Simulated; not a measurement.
**K3YV2O8: field gradients at two levels of theory**

Cell: a Materials Project structure (computed, not necessarily an observed phase) whose atoms were relaxed with PBE, the cell held.

Space group P-3m1 (No. 164); a = 6.0214, c = 7.8169 Å, γ = 120.00°.

```csv
site,Wyckoff,site symmetry,x,y,z
K1,2d,3m.,0.3333,0.6667,0.7018
K3,1a,-3m.,0.0000,0.0000,0.0000
Y,1b,-3m.,0.0000,0.0000,0.5000
V,2d,3m.,0.3333,0.6667,0.2515
O7,2d,3m.,0.3333,0.6667,0.0389
O9,6i,.m.,0.1755,0.8245,0.3277
```

One atom of each set is listed.

First run. All values are calculated (DFT, PBE, plane waves and PAW, scalar-relativistic, 420 eV cutoff, Γ-centred 5×5×3 k-points, Fermi–Dirac smearing 0.02 eV), not measured.

```json
{"site": "K1", "V_zz (10²¹ V/m²)": "-0.34", "η": "0.00"}
{"site": "K3", "V_zz (10²¹ V/m²)": "-0.99", "η": "0.00"}
{"site": "Y", "V_zz (10²¹ V/m²)": "-1.54", "η": "0.00"}
{"site": "V", "V_zz (10²¹ V/m²)": "-2.23", "η": "0.00"}
{"site": "O7", "V_zz (10²¹ V/m²)": "0.28", "η": "0.00"}
{"site": "O9", "V_zz (10²¹ V/m²)": "-1.93", "η": "0.87"}
```

Second run. The same atoms and settings, except that the gradients are read without the response of the frozen cores to their surroundings (frozen_core: stored), which the first run includes.

**Question.** Given the first result, estimate the second.

**Answer.** 

```csv
site,V_zz,η,change of V_zz
K1,-0.33,0.00,+0.01
K3,-0.97,0.00,+0.02
Y,-1.50,0.00,+0.04
V,-2.25,0.00,-0.02
O7,0.36,0.00,+0.08
O9,-2.01,0.90,-0.08
```

The largest change of V_zz is on O7, from 0.28 to 0.36. In per cent, |V_zz| changes by -2 on K, -3 on Y, +1 on V, +4 on O (all sites that start above 0.5).

Without spin–orbit coupling (the program notes it for Y) the gradients can shift by some per cent, and by up to a factor of two, as the program warns.

Cost: of two timed runs behind this (inputs of 14 atoms), the shorter took 9.8 s of wall time and the longer 23 s, on one thread of Intel Xeon 6975P-C (Granite Rapids). Launch command: `dft run input.yaml --threads 1 --pin off --max-ram 2560MiB --backend cpu --events-out ev --progress --plain --runs-dir out`. The hosts were shared with other jobs. The program was a development build.
